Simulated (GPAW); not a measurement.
Cd2SeS:

```
CELL_PARAMETERS angstrom
4.29765 0.00000 0.00000
-2.14883 3.72188 0.00000
0.00000 0.00000 7.00787
ATOMIC_POSITIONS crystal
Cd 0.33333 0.66667 0.00964
Cd 0.00000 0.00000 0.49023
Se 0.33333 0.66667 0.62575
S 0.00000 0.00000 0.12238
```

The cell comes from a database or a generator and needn't be the stable form of this composition.

```yaml
Program: GPAW 26.7.0
Task: relaxation of cell and atoms
Functional: PBEsol
Dispersion: D3
Potentials_or_basis: PAW data sets generated in the run's folder for this functional
Cutoff: 600 eV
Basis: pw
k_mesh: 5 × 5 × 3
Occupations: fermi-dirac, width 0.05 eV
Spin: no spin polarisation
```

At the start: pressure -4.7 GPa; volume 28.02 Å³/atom.

Q: Where does the relaxation end?

A: Over 9 steps the energy falls by 40.5 meV/atom and the volume is 25.50 Å³/atom (-9.0 %); space group P3m1 (No. 156, to 0.05 Å).

The path:
| step | energy change (eV) | largest force (eV/Å) | pressure (GPa) | volume (Å³) |
| --- | --- | --- | --- | --- |
| 1 | 0.0000 | 0.0389 | -4.71 | 112.09 |
| 2 | -0.0278 | 0.0369 | -4.36 | 111.11 |
| 3 | -0.1575 | 0.1019 | 0.86 | 100.69 |
| 4 | -0.1615 | 0.0725 | -0.10 | 102.21 |
| 5 | -0.1616 | 0.0654 | -0.02 | 102.05 |
| 6 | -0.1619 | 0.0393 | 0.08 | 101.89 |
| 7 | -0.1620 | 0.0223 | 0.08 | 101.88 |
| 8 | -0.1621 | 0.0216 | 0.03 | 101.96 |
| 9 | -0.1621 | 0.0184 | 0.00 | 102.00 |

Final structure:
```
CELL_PARAMETERS angstrom
4.16681 0.00000 0.00000
-2.08340 3.60856 0.00000
0.00000 0.00000 6.78371
ATOMIC_POSITIONS crystal
Cd 0.33333 0.66667 0.01096
Cd 0.00000 0.00000 0.48928
Se 0.33333 0.66667 0.62688
S 0.00000 0.00000 0.12088
```

Caveat: the real-space grid changes only in steps as the cell moves.

The PBEsol+D3 cell relaxation behind this (4 atoms in its input) took 81 s of wall time on one thread of AMD EPYC 9R45 (Zen 5). The host was shared with other jobs, which can slow a run.
